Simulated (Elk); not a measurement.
Crystal: CrB2.

```xyz
3
Lattice="2.9700 0.0000 0.0000 -1.4850 2.5721 0.0000 0.0000 0.0000 3.0700" Properties=species:S:1:pos:R:3 pbc="T T T"
Cr    0.0000    0.0000    0.0000
B     1.4850    0.8574    1.5350
B     0.0000    1.7147    1.5350
```

Base run:

| Item | Value |
| --- | --- |
| Program | Elk 11.2.3 (patched build) |
| Functional | PBEsol |
| Potentials or basis | APW+lo |
| rgkmax | 8 |
| k mesh | 10 × 10 × 9 |
| Occupations | fermi-dirac, width 0.05 eV |
| Spin | collinear spin, ferromagnetic start |
| Seed fields in the spheres | [3.0, 0.0, 0.0] a.u. |

Its results: net moment 1.16 μB per cell; site moments Cr +1.10; B -0.01 μB.

Task: The run is repeated on the same cell with these changes: functional from PBEsol to LDA. What comes out?

Result: Net moment 0.84 μB per cell; site moments Cr +0.79; B -0.00 μB.

Caveats: no other magnetic states were tried; a cell with one magnetic atom can't hold antiferromagnetic order, which such compounds often take; some core charge leaks from the spheres.

Wall-clock times with 3 atoms in the input: LDA band structure, 2.3 min; PBEsol band structure, 2.5 min. They ran on 8 threads of Arm Neoverse V2. Launch command: `OMP_NUM_THREADS=8 elk`. Each time covers all that its run computed. The hosts were shared, so the times are rough.
